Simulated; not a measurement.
(CH3)2O on a (001) slab of SnS₂ (P-3m1 (No. 164)), 3 planes, outer planes S (top) and S (bottom), 1 a cell of 105.0 Å², relaxed and still whole (its atoms last):

```xyz
36
Lattice="11.0092 0.0000 0.0000 -5.5046 9.5343 0.0000 0.0000 0.0000 23.7180" Properties=species:S:1:pos:R:3 pbc="T T T"
S     0.0000    2.1187    8.0000
S    -1.8349    5.2968    8.0000
S    -3.6697    8.4749    8.0000
S     3.6697    2.1187    8.0000
S     1.8349    5.2968    8.0000
S     0.0000    8.4749    8.0000
S     7.3395    2.1187    8.0000
S     5.5046    5.2968    8.0000
S     3.6697    8.4749    8.0000
Sn    0.0004   -0.0003    9.4806
Sn   -1.8359    3.1771    9.4777
Sn   -3.6694    6.3574    9.4940
Sn    3.6696   -0.0010    9.4811
Sn    1.8349    3.1778    9.4825
Sn   -0.0022    6.3585    9.4806
Sn    7.3395    0.0006    9.4802
Sn    5.5053    3.1771    9.4775
Sn    3.6718    6.3581    9.4803
S     1.8348    1.0602   10.9643
S    -0.0016    4.2384   10.9639
S    -1.8299    7.4198   10.9631
S     5.5046    1.0593   10.9639
S     3.6712    4.2388   10.9641
S     1.8352    7.4158   10.9642
S     9.1744    1.0595   10.9642
S     7.3384    4.2281   10.9543
S     5.5005    7.4200   10.9632
C    -2.4389    5.4630   14.0889
O    -3.5949    6.1327   13.6173
C    -4.7793    5.5453   14.1266
H    -2.4368    4.3999   13.7849
H    -2.3681    5.5139   15.1908
H    -1.5688    5.9618   13.6463
H    -4.8687    4.4871   13.8185
H    -5.6253    6.1091   13.7169
H    -4.8080    5.5941   15.2305
```

The calculation used DFT PBE+D3(BJ), scalar-relativistic, plane waves, PAW. Cutoff 420 eV; k points 2×2×1 on the computed 36-atom cell (Γ-centred); Gaussian smearing, width 0.05 eV; no spin polarisation. The cell repeats along c with a dipole correction in the vacuum.

It binds with 0.28 eV a molecule against the clean slab and the free molecule (no zero-point or thermal terms); its shortest contact is H–S 3.05 Å. Take first-order desorption with no barrier to adsorption, no reaction on the face and an assumed prefactor of 10^13 s⁻¹.

Q: How long does a molecule stay at 573 K?

A: τ = ν⁻¹·exp(E/k_BT) with k_BT = 0.0494 eV: E/k_BT = 5.7, so τ ≈ 3×10^-11 s. At about one hit a site a second (10⁻⁶ mbar) the coverage is near τ × 1 s⁻¹, so a layer needs more than atmospheric pressure.

Q: Where does its peak lie in a desorption experiment heated at 5 K/s?

A: The peak obeys E/(k_B·T_p²) = (ν/β)·exp(−E/k_BT_p). Solving gives T_p ≈ 110 K (E/k_BT_p = 29.6). An error of 0.1 eV in E moves it by about 39 K, and larger molecules have larger prefactors, which lowers it.

Q: Is this physisorption or chemisorption?

A: The tightest contact, O–S 3.27 Å, is 1.92 times the sum of covalent radii, and deformation and lateral interaction add up to +0.01 eV; under 0.01 e cross the plane between them. This is physisorption.

The clean reference is an ideal cut relaxed in this small cell. Real faces with dangling bonds reconstruct or are passivated, and a lower clean face would weaken the binding, shorten τ and lower T_p.

Wall-clock times, where recorded: PBE+D3(BJ) cell relaxation (3 atoms), 7 s on 2 threads; PBE+D3(BJ) single point (3 runs, 9 to 36 atoms), 4.8 to 37 s each on 4 threads; PBE+D3(BJ) relaxation (4 runs, 9 to 36 atoms), 13 s to 16 min each on 4 threads. They ran on AMD EPYC 9R45 (Zen 5) or Arm Neoverse V2. Launch command of the longest: `dft run input.yaml --threads 4 --pin off --max-ram 10240MiB --backend cpu --events-out ev --progress --plain --runs-dir out`. Each time covers all that its run computed. The hosts were shared, and the program was a development build.
